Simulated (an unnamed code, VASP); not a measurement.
One calculation of TlCl, two programs

```
Tl Cl
1.0
     0.00000    3.26448    3.26448
     3.26448    0.00000    3.26448
     3.26448    3.26448    0.00000
Tl Cl
1 1
Direct
  0.00000 0.00000 0.00000
  0.50000 0.50000 0.50000
```

The cell comes from a database or a generator and needn't be the stable form of this composition.

Alike in both runs: functional PBE; k mesh 8 × 8 × 8; occupations gaussian, width 0.02 eV; no spin polarisation.

The unnamed code relaxed the structure, and its values are those at the end. VASP's run is a single point on that final structure, the one shown.

|  | VASP | unnamed code |
| --- | --- | --- |
| version | VASP 6.6.1 | unnamed code |
| potentials or method | VASP PAW PBE potentials, release 64 (Tl_d, Cl) | scalar-relativistic, plane waves, PAW |
| plane-wave cutoff (eV) | 520 | 420 |
| valence electrons in the cell | 20 | 20 |

The unnamed code gave:

| Item | Value |
| --- | --- |
| gap on the k mesh at the Fermi level (eV) | 2.55 |
| least direct gap on the mesh (eV) | 2.55 |
| pressure (GPa) | 0.0 |

**Question.** Which values does VASP return?

**Answer.** gap on the k mesh at the Fermi level (eV): 2.56; least direct gap on the mesh (eV): 2.56; pressure (GPa): 0.0.

With one functional, cell and mesh, what is left measures potentials, basis and numerics.

Caveats: spin-orbit coupling is left out, which as a rule narrows the gap of such compounds by several tenths of an eV. A k mesh can miss the band edges. PBE gaps usually lie below the measured ones, often by a third to a half.
